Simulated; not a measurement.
The cell below derives from a database structure.

Input and command of a plane-wave DFT calculation:

```yaml
crystal:
  lattice:
    - [5.09751797, 0.0, 0.0]
    - [0.0, 5.09751797, 0.0]
    - [0.0, 0.0, 5.09751797]
  atoms:
    - { symbol: La, position: [0.5, 0.5, 0.0] }
    - { symbol: La, position: [0.0, 0.5, 0.5] }
    - { symbol: La, position: [0.5, 0.0, 0.5] }
    - { symbol: Al, position: [0.0, 0.0, 0.0] }
    - { symbol: "N", position: [0.5, 0.5, 0.5] }
basis:
  ecutwfc: 420
kpoints:
  mp_grid: { grid: [8, 8, 8] }
hamiltonian:
  xc: pbe
scf:
  occupations: { method: gaussian, width: 0.1 }
output:
  forces: true
  stress: true
  eigenvalues: true
relax:
  adjacent_minimum: "off"
  f_tol: 0.01
  max_steps: 80
  cell: { stress_tol: 0.05 }
```

```bash
dft run input.yaml --threads 1 --pin off --max-ram 2560MiB --backend cpu --events-out ev --progress --plain --runs-dir out
```

Processor: Intel(R) Xeon(R) Processor @ 2.50GHz (Skylake/Cascade Lake), 1 thread, on a host shared with other jobs.

Task: How long does it run, and how much memory does it take?

Result: About 2.2 min, peak memory 0.47 GiB. It solves 26 bands at 35 k points (after reduction by symmetry) with about 2553 plane waves (on the last cell), in 24 SCF iterations over 4 ionic steps.
